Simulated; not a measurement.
# Polymorphs of HfSi₂

The calculation used DFT PBE, scalar-relativistic, plane waves, PAW. Settings: cutoff 420 eV, Γ-centred meshes no coarser than 0.19 Å⁻¹ for metals and 0.3 Å⁻¹ for insulators (2π included), Gaussian smearing.

These are static lattice energies at zero pressure. Only the structures computed here compete, so a lower one can exist. The k mesh leaves about 4 meV/atom of noise in metals. Spin–orbit coupling is left out. No run is spin-polarised.

| # | started from | space group | atoms | V (Å³/atom) | ΔE (meV/atom) | gap on mesh (eV) |
| --- | --- | --- | --- | --- | --- | --- |
| 1 | database cell | Cmcm (No. 63) | 6 | 16.4 | 0 | 0.00 |
| 2 | sites of a reported KHg2 cell, changed | Imma (No. 74) | 6 | 16.3 | 202 | 0.00 |
| 3 | ThSi2 type | I4_1/amd (No. 141) | 6 | 17.1 | 383 | 0.00 |
| 4 | cubic Laves (C15) type | Fd-3m (No. 227) | 6 | 15.3 | 422 | 0.00 |
| 5 | marcasite type, changed | Immm (No. 71) | 3 | 19.9 | 650 | 0.00 |
| 6 | cuprite type | Pn-3m (No. 224) | 6 | 34.6 | 1911 | 0.00 |

The lowest structure: Space group Cmcm (No. 63), orthorhombic, a = 3.682 Å, b = 14.595 Å, c = 3.659 Å. Hf is coordinated by 8 Si at 2.70–2.80 Å and 2 Si at 2.97 Å; around Si on Wyckoff site c (2 atoms of the primitive cell) lie 4 Si at 2.60 Å and 4 Hf at 2.80 Å; around Si on Wyckoff site c (2 atoms of the primitive cell) lie 2 Si at 2.42 Å, 4 Hf at 2.70 Å and 2 Hf at 2.97 Å. Its energy against the elements is -0.56 eV/atom. Energies over the elements count from the lowest elemental structures computed at the same level, with no empirical corrections.

Space group Cmcm (No. 63). a = 3.682 Å, b = 14.595 Å, c = 3.659 Å, α = 90.00°, β = 90.00°, γ = 90.00°
| atom | site | symmetry | x | y | z |
| --- | --- | --- | --- | --- | --- |
| Hf | 4c | m2m | 0.0000 | 0.1055 | 0.2500 |
| Si | 4c | m2m | 0.5000 | 0.2497 | 0.2500 |
| Si | 4c | m2m | 0.5000 | 0.0542 | 0.7500 |

The second: Space group Imma (No. 74), orthorhombic, a = 3.990 Å, b = 6.019 Å, c = 8.129 Å. Hf has 10 Si at 2.76–2.97 Å and 4 Hf at 3.31–3.34 Å; Si is coordinated by 2 Si at 2.34–2.44 Å, 2 Si at 2.63 Å and 5 Hf at 2.76–2.97 Å.

Timing: 12 of the runs behind this (inputs of 2 to 6 atoms) needed 1.4 s to 4.6 min of wall time each (median 67 s), on 1 to 8 threads of various Arm Neoverse and Intel Xeon processors (where recorded). Some hosts were shared, so the times are rough. The program was a development build.
